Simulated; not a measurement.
## Barrier of one jump, H in AlCl$_{3}$

All numbers below come from DFT PBE, scalar-relativistic, plane waves, PAW. Settings: 420 eV cutoff, 2×2×2 k-mesh, shifted by half a step, Gaussian smearing of 0.02 eV, no spin polarisation.

In a supercell of 24 host sites with charge -1, interstitial H hops to an equivalent place, moving 2.80 Å between the relaxed ends. Climbing-image nudged elastic band at fixed cell with images 0 (start) to 6 (end), the path measured over all atoms, converged to 0.05 eV/Å; the order of the saddle wasn't checked, and the small cell leaves errors of about a tenth of an eV. Zero-point motion and tunnelling, which matter for H, are left out. At the top the atom squeezes straight between two others, where symmetry can hold a band on a ridge, so a bent path, such as one by way of a neighbouring hole, may have a much lower barrier.

Command:

```bash
dft run input.yaml --threads 4 --pin off --max-ram 10240MiB --backend cpu --events-out ev --progress --plain --runs-dir out
```

Input:

```yaml
crystal:
  lattice:
    - [-1.078255648, 5.2211470416, -6.7934017601]
    - [1.078255648, 5.2211470416, 6.7934017601]
    - [9.0428275146, -5.2211470416, 0.0059602236]
  atoms:
    - { symbol: Al, position: [0.8328627834, 0.829040216, 0.3312140404] }
    - { symbol: Al, position: [0.5039476613, 0.5043888565, 0.6666266105] }
    - { symbol: Al, position: [0.164048709, 0.1689178068, 0.0021919326] }
    - { symbol: Al, position: [0.5018571259, 0.5016254338, 0.3326526422] }
    - { symbol: Al, position: [0.1669074958, 0.1672731741, 0.6667067228] }
    - { symbol: Al, position: [0.8350403369, 0.8367577425, 0.0007376191] }
    - { symbol: Cl, position: [0.7339795412, 0.5325352514, 0.2665672584] }
    - { symbol: Cl, position: [0.3978974993, 0.1994218629, 0.6000411368] }
    - { symbol: Cl, position: [0.0680110241, 0.8695243971, 0.931001845] }
    - { symbol: Cl, position: [0.932246441, 0.1348816905, 0.0669814125] }
    - { symbol: Cl, position: [0.6046172832, 0.8043017759, 0.4024281346] }
    - { symbol: Cl, position: [0.2658223015, 0.4649159379, 0.7335053639] }
    - { symbol: Cl, position: [0.3002365357, 0.4951407191, 0.4307382631] }
    - { symbol: Cl, position: [0.9635574795, 0.1613474679, 0.763230594] }
    - { symbol: Cl, position: [0.628908424, 0.8278656546, 0.0979868897] }
    - { symbol: Cl, position: [0.7306920986, 0.5369696806, 0.9026529866] }
    - { symbol: Cl, position: [0.3960083423, 0.1982712435, 0.2354572343] }
    - { symbol: Cl, position: [0.0643439105, 0.8674653528, 0.5701402332] }
    - { symbol: Cl, position: [0.3666966851, 0.1707076198, 0.9016201735] }
    - { symbol: Cl, position: [0.0375174624, 0.8492657044, 0.2399067834] }
    - { symbol: Cl, position: [0.707456574, 0.5046226263, 0.5703346689] }
    - { symbol: Cl, position: [0.9354845799, 0.1322571564, 0.431808433] }
    - { symbol: Cl, position: [0.6003294271, 0.804277361, 0.7630459595] }
    - { symbol: Cl, position: [0.2755827998, 0.4648534642, 0.0932734058] }
    - { symbol: H, position: [0.9685968511, 0.4679022147, 0.1680756975] }
total_charge: -1
basis:
  ecutwfc: 420
  xc_grid: 2
kpoints:
  mp_grid: { grid: [2, 2, 2], shift: [0.5, 0.5, 0.5] }
hamiltonian:
  xc: pbe
scf:
  occupations: { method: gaussian, width: 0.02 }
output:
  forces: true
neb:
  images: 5
  f_tol: 0.05
  max_iterations: 70
  order_check: false
  final_atoms:
    - { symbol: Al, position: [0.8310272084, 0.8307955163, 0.3326526422] }
    - { symbol: Al, position: [0.4994335487, 0.499799227, 0.6667067228] }
    - { symbol: Al, position: [0.1639798766, 0.1656972822, 0.0007376191] }
    - { symbol: Al, position: [0.5021738244, 0.498351257, 0.3312140404] }
    - { symbol: Al, position: [0.162237754, 0.1626789492, 0.6666266105] }
    - { symbol: Al, position: [0.8332741257, 0.8381432236, 0.0021919326] }
    - { symbol: Cl, position: [0.7340320069, 0.5325877171, 0.2665672584] }
    - { symbol: Cl, position: [0.4006192739, 0.2021436375, 0.6000411368] }
    - { symbol: Cl, position: [0.0614774478, 0.8629908209, 0.931001845] }
    - { symbol: Cl, position: [0.9320997221, 0.1347349716, 0.0669814125] }
    - { symbol: Cl, position: [0.5981263587, 0.7978108514, 0.4024281346] }
    - { symbol: Cl, position: [0.268589426, 0.4676830624, 0.7335053639] }
    - { symbol: Cl, position: [0.2995512767, 0.4963238531, 0.431808433] }
    - { symbol: Cl, position: [0.9587685985, 0.1627165324, 0.7630459595] }
    - { symbol: Cl, position: [0.6284199417, 0.8176906061, 0.0932734058] }
    - { symbol: Cl, position: [0.7309125537, 0.5349234884, 0.9016201735] }
    - { symbol: Cl, position: [0.3906410791, 0.2023893211, 0.2399067834] }
    - { symbol: Cl, position: [0.0657120425, 0.8628780949, 0.5703346689] }
    - { symbol: Cl, position: [0.365683306, 0.1719608881, 0.9026529866] }
    - { symbol: Cl, position: [0.0371859909, 0.839448892, 0.2354572343] }
    - { symbol: Cl, position: [0.7026748804, 0.5057963227, 0.5701402332] }
    - { symbol: Cl, position: [0.935597544, 0.1305017275, 0.4307382631] }
    - { symbol: Cl, position: [0.6018831261, 0.7996731146, 0.763230594] }
    - { symbol: Cl, position: [0.2701212351, 0.4690784657, 0.0979868897] }
    - { symbol: H, position: [0.7001734828, 0.1994788465, 0.1680756975] }
```

Course of the band:

```csv
iteration,largest band force (eV/Å),climbing image,energies over image 0 (eV)
1,0.273,3,0.000 0.074 0.238 0.329 0.238 0.074 0.000
2,0.186,3,0.000 0.058 0.197 0.279 0.197 0.058 0.000
3,0.102,3,0.000 0.053 0.183 0.264 0.183 0.053 0.000
4,0.045,3,0.000 0.050 0.174 0.252 0.174 0.050 0.000
```

Final band:

| image | path (Å) | E − E(0) (eV) | H x (Å) | H y (Å) | H z (Å) | force on H (eV/Å) |
| --- | --- | --- | --- | --- | --- | --- |
| 0 | 0.00 | 0.000 | 0.980 | 6.623 | -3.400 | 0.00 |
| 1 | 0.48 | 0.050 | 0.978 | 6.173 | -3.397 | 0.19 |
| 2 | 0.96 | 0.174 | 0.983 | 5.699 | -3.400 | 0.26 |
| 3 | 1.44 | 0.252 | 0.985 | 5.221 | -3.401 | 0.00 |
| 4 | 1.92 | 0.174 | 0.983 | 4.743 | -3.400 | 0.26 |
| 5 | 2.40 | 0.050 | 0.978 | 4.270 | -3.397 | 0.19 |
| 6 | 2.88 | 0.000 | 0.980 | 3.820 | -3.400 | 0.00 |

Barrier 0.25 eV. Time: 3.9 min on 4 threads of Arm Neoverse V2, with other jobs on the host, peak memory 2.7 GiB.